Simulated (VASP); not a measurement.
LaC2:

```
La C
1.0
    -1.96700    1.96700    3.28600
     1.96700   -1.96700    3.28600
     1.96700    1.96700   -3.28600
La C
1 2
Cartesian
  0.0000 0.0000 0.0000
  0.0000 0.0000 2.6485
  0.0000 0.0000 3.9235
```

| Property | Result |
| --- | --- |
| Program | VASP 6.6.1 |
| Task | relaxation of cell and atoms |
| Functional | PBEsol |
| Dispersion | D3(BJ) |
| Potentials or basis | VASP PAW PBE potentials, release 64 (La, C) |
| Cutoff | 520 eV |
| k mesh | 16 × 16 × 16 |
| Occupations | gaussian, width 0.1 eV |
| Spin | no spin polarisation |

At the start: pressure -3.4 GPa; volume 16.95 Å³/atom.

**Question.** How do energy, volume and symmetry change on relaxing?

**Answer.** Over 17 steps the energy falls by 20.4 meV/atom and the volume is 16.05 Å³/atom (-5.3 %); space group I4/mmm (No. 139, to 0.05 Å).

The path:
```tsv
step	energy change (eV)	largest force (eV/Å)	pressure (GPa)	volume (Å³)
1	0.0000	1.4468	-3.42	50.86
2	0.2653	4.8751	-6.81	48.23
3	-0.0305	0.4910	-4.82	50.26
4	-0.0261	0.1877	5.68	46.14
5	-0.0605	0.1443	-0.15	48.21
6	-0.0605	0.1377	-0.05	48.17
7	-0.0604	0.3285	0.30	48.20
8	-0.0610	0.0853	0.12	48.18
9	-0.0610	0.0785	-0.39	48.24
10	-0.0613	0.0021	-0.14	48.21
11	-0.0613	0.0056	-0.05	48.17
12	-0.0613	0.0076	0.00	48.14
13	-0.0613	0.0152	-0.03	48.14
14	-0.0613	0.0002	0.00	48.14
15	-0.0613	0.0007	-0.01	48.14
16	-0.0613	0.0001	-0.01	48.14
17	-0.0613	0.0004	0.00	48.14
```

Final structure:
```
La C
1.0
    -1.92516    1.92516    3.24721
     1.92516   -1.92516    3.24721
     1.92516    1.92516   -3.24721
La C
1 2
Direct
  0.00000 0.00000 0.00000
  0.40028 0.40028 0.00000
  0.59972 0.59972 0.00000
```

Caveat: the PAW data sets were made with another functional, which shifts forces and pressure a little; pairwise dispersion overbinds metals, which lowers pressure and volume.

Timing: the PBEsol+D3(BJ) cell relaxation behind this (3 atoms in its input) took 17 min (wall time) on one MPI rank of Intel Xeon Platinum 8488C (Sapphire Rapids). Launch command: `mpirun -np 1 vasp_std > vasp.out`. The host was shared with other jobs, which can slow a run.
